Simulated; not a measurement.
# BaBrCl in 7 trial structures

BaBrCl was placed in 7 structures, taken from a database of computed structures, borrowed from other compounds or built from prototypes, and relaxed with PBEsol and then r2SCAN+rVV10 in a plane-wave code, symmetry kept. Energies are static, from a final single point; gaps are the least over its mesh and special points. Computed values for non-magnetic cells; some structures come from databases, others from prototypes and may be hypothetical.

```csv
start,ends in,volume (Å³/atom),"energy, r2SCAN+rVV10 (meV/atom)","gap, r2SCAN+rVV10 (eV)",shaken (PBEsol)
CaClF type (No. 129),P4/nmm,31.56,40,4.66,returns (6 atoms)
LiBeP type (No. 129),P4/nmm,32.68,161,3.78,falls 109 meV
database cell Pnma (12 atoms) (b),Pnma,32.30,82,5.22,returns (12 atoms)
CrClO type (No. 59),P4/nmm,34.85,63,5.12,returns (6 atoms)
database cell Pnma (12 atoms),Pnma,30.82,0,4.89,returns (12 atoms)
LiBC type (No. 194),P6_3/mmc,29.94,604,1.56,falls 520 meV
AlClO type (No. 59),P4/nmm,34.85,63,5.12,returns (6 atoms)
```
Energies count from the lowest cell; the last column tells what a randomly displaced small cell does when relaxed without symmetry, which tests only the distortions that fit it.

Of the symmetric cells the lowest is the one started from database cell Pnma (12 atoms), which ends in Pnma (No. 62), 40 meV an atom below the next (CaClF type (No. 129)). Other structures, not tried here, could lie lower.

The start from CrClO type (No. 59) relaxes into the same structure as AlClO type (No. 59). The cells shaken are PBEsol's, whose volumes can differ from those tabled by ten per cent. The falls are PBEsol's, in meV an atom on the shaken cell's own mesh; a cell that falls isn't a minimum, and its place in the table may change once it distorts.

The cells in order of energy (the first three):
- database cell Pnma (12 atoms): Pnma, 30.82 Å³ an atom. Around Ba lie 4 Cl at 3.09–3.13 Å and 5 Br at 3.38–3.52 Å; around Br lie 5 Ba at 3.38–3.52 Å; around Cl lie 4 Ba at 3.09–3.13 Å.
- CaClF type (No. 129): P4/nmm, 31.56 Å³ an atom. Around Ba lie 4 Cl at 3.08 Å and 5 Br at 3.29–3.56 Å; around Br lie 5 Ba at 3.29–3.56 Å; around Cl lie 4 Ba at 3.08 Å.
- AlClO type (No. 59): P4/nmm, 34.85 Å³ an atom. Ba has 4 Cl at 3.18 Å and 4 Br at 3.30 Å; Br has 4 Ba at 3.30 Å; Cl has 4 Ba at 3.18 Å.

The lowest symmetric cell:
```yaml
crystal:
  lattice:
    - [8.13049, 0.00000, 0.00000]
    - [0.00000, 4.79855, 0.00000]
    - [0.00000, 0.00000, 9.48057]
  atoms:
    - { symbol: Ba, position: [0.26389, 0.25000, 0.12231] }
    - { symbol: Ba, position: [0.73611, 0.75000, 0.87769] }
    - { symbol: Ba, position: [0.76389, 0.25000, 0.37769] }
    - { symbol: Ba, position: [0.23611, 0.75000, 0.62231] }
    - { symbol: Br, position: [0.02961, 0.25000, 0.82779] }
    - { symbol: Br, position: [0.97039, 0.75000, 0.17221] }
    - { symbol: Br, position: [0.52961, 0.25000, 0.67221] }
    - { symbol: Br, position: [0.47039, 0.75000, 0.32779] }
    - { symbol: Cl, position: [0.14363, 0.25000, 0.43299] }
    - { symbol: Cl, position: [0.85637, 0.75000, 0.56701] }
    - { symbol: Cl, position: [0.64363, 0.25000, 0.06701] }
    - { symbol: Cl, position: [0.35637, 0.75000, 0.93299] }
```

Spin-orbit coupling is left out.

Wall times with 6 to 12 atoms in the input: r2SCAN+rVV10 single point (7 runs), 14 to 41 s each on 2 threads, plus one NVIDIA H100 GPU for 2 of the runs; PBEsol relaxation (14 runs), 19 s to 3.5 min each on 2 threads, plus one NVIDIA H100 GPU for 4 of the runs; r2SCAN+rVV10 relaxation (7 runs), 21 s to 2.1 min each on 2 threads, plus one NVIDIA H100 GPU for 2 of the runs. They ran on 2 threads of various AMD EPYC and Arm Neoverse processors, plus one NVIDIA H100 GPU for 8 of the runs. Launch command of the longest: `dft run input.yaml --threads 2 --pin off --max-ram 2211MiB --backend cpu --events-out ev --progress --plain --runs-dir out`. This isn't a like-for-like benchmark. The hosts were shared with other jobs. The program was a development build.
